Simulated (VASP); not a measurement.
# PbO₂: X-ray absorption at a core edge

PbO₂, P4_2/mnm (no. 136), 48 atoms in the cell. PBE, X-ray absorption, initial state without a core hole; PAW potentials O_GW, Pb_d_GW (PBE set).

Element with the hole: O; Shell: 1s; Excited electron: none; Cell repeated: 2 × 2 × 2.

## Input

INCAR:
```
GGA = PE
PREC = Normal
ENCUT = 450
EDIFF = 1E-5
LREAL = Auto
LASPH = True
ALGO = Normal
NELM = 120
LWAVE = False
LCHARG = False
ISMEAR = 0
SIGMA = 0.1
ICORELEVEL = 1
CLNT = 1
CLN = 1
CLL = 0
CLZ = 1
CH_LSPEC = True
CH_SIGMA = 0.3
CH_NEDOS = 2000
CH_AMPLIFICATION = 480.0
NBANDS = 590
```

KPOINTS:
```
k-points
0
Gamma
  2 2 3
```

POSCAR:
```
PbO2
1.0
    9.9899197400      0.0000000000      0.0000000000
    0.0000000000      9.9899197400      0.0000000000
    0.0000000000      0.0000000000      6.8180019200
O O Pb
1 31 16
Direct
    0.3462855200      0.3462855200      0.0000000000
    0.3462855200      0.3462855200      0.5000000000
    0.3462855200      0.8462855200      0.0000000000
    0.3462855200      0.8462855200      0.5000000000
    0.8462855200      0.3462855200      0.0000000000
    0.8462855200      0.3462855200      0.5000000000
    0.8462855200      0.8462855200      0.0000000000
    0.8462855200      0.8462855200      0.5000000000
    0.4037144800      0.0962855200      0.2500000000
    0.4037144800      0.0962855200      0.7500000000
    0.4037144800      0.5962855200      0.2500000000
    0.4037144800      0.5962855200      0.7500000000
    0.9037144800      0.0962855200      0.2500000000
    0.9037144800      0.0962855200      0.7500000000
    0.9037144800      0.5962855200      0.2500000000
    0.9037144800      0.5962855200      0.7500000000
    0.0962855200      0.4037144800      0.2500000000
    0.0962855200      0.4037144800      0.7500000000
    0.0962855200      0.9037144800      0.2500000000
    0.0962855200      0.9037144800      0.7500000000
    0.5962855200      0.4037144800      0.2500000000
    0.5962855200      0.4037144800      0.7500000000
    0.5962855200      0.9037144800      0.2500000000
    0.5962855200      0.9037144800      0.7500000000
    0.1537144800      0.1537144800      0.0000000000
    0.1537144800      0.1537144800      0.5000000000
    0.1537144800      0.6537144800      0.0000000000
    0.1537144800      0.6537144800      0.5000000000
    0.6537144800      0.1537144800      0.0000000000
    0.6537144800      0.1537144800      0.5000000000
    0.6537144800      0.6537144800      0.0000000000
    0.6537144800      0.6537144800      0.5000000000
    0.2500000000      0.2500000000      0.2500000000
    0.2500000000      0.2500000000      0.7500000000
    0.2500000000      0.7500000000      0.2500000000
    0.2500000000      0.7500000000      0.7500000000
    0.7500000000      0.2500000000      0.2500000000
    0.7500000000      0.2500000000      0.7500000000
    0.7500000000      0.7500000000      0.2500000000
    0.7500000000      0.7500000000      0.7500000000
    0.0000000000      0.0000000000      0.0000000000
    0.0000000000      0.0000000000      0.5000000000
    0.0000000000      0.5000000000      0.0000000000
    0.0000000000      0.5000000000      0.5000000000
    0.5000000000      0.0000000000      0.0000000000
    0.5000000000      0.0000000000      0.5000000000
    0.5000000000      0.5000000000      0.0000000000
    0.5000000000      0.5000000000      0.5000000000
```

Commands:
```
cat potpaw_PBE.64/O_GW/POTCAR potpaw_PBE.64/O_GW/POTCAR potpaw_PBE.64/Pb_d_GW/POTCAR > POTCAR
mpirun -np 4 vasp_std > vasp.out
```

## Result

- Onset on the program's own scale (eV): 518.6
- Main peak above the onset (eV): 8.7

Peaks of the broadened spectrum:

| Above the onset (eV) | Height relative to the largest peak |
|---|---|
| 1.2 | 0.96 |
| 8.7 | 1.00 |
| 16.1 | 0.29 |

Spectrum, largest value 1:

| Energy from the onset (eV) | Intensity |
|---|---|
| -3 | 0.05 |
| -2 | 0.12 |
| -1 | 0.18 |
| 0 | 0.47 |
| 1 | 0.95 |
| 2 | 0.65 |
| 3 | 0.11 |
| 4 | 0.11 |
| 5 | 0.35 |
| 6 | 0.49 |
| 7 | 0.70 |
| 8 | 0.95 |
| 9 | 0.99 |
| 10 | 0.78 |
| 11 | 0.36 |
| 12 | 0.19 |
| 13 | 0.15 |
| 14 | 0.16 |
| 15 | 0.22 |
| 16 | 0.29 |
| 17 | 0.24 |
| 18 | 0.23 |
| 19 | 0.27 |
| 20 | 0.36 |

The onset is where the spectrum, broadened by 0.6 eV, first reaches half the height of its first peak; its absolute energy rests on the level of a frozen core, so only differences between like runs count.

VASP 6.6.1 took 507 s on 4 cores (Intel Xeon 6975P-C (Granite Rapids)), a shared host.
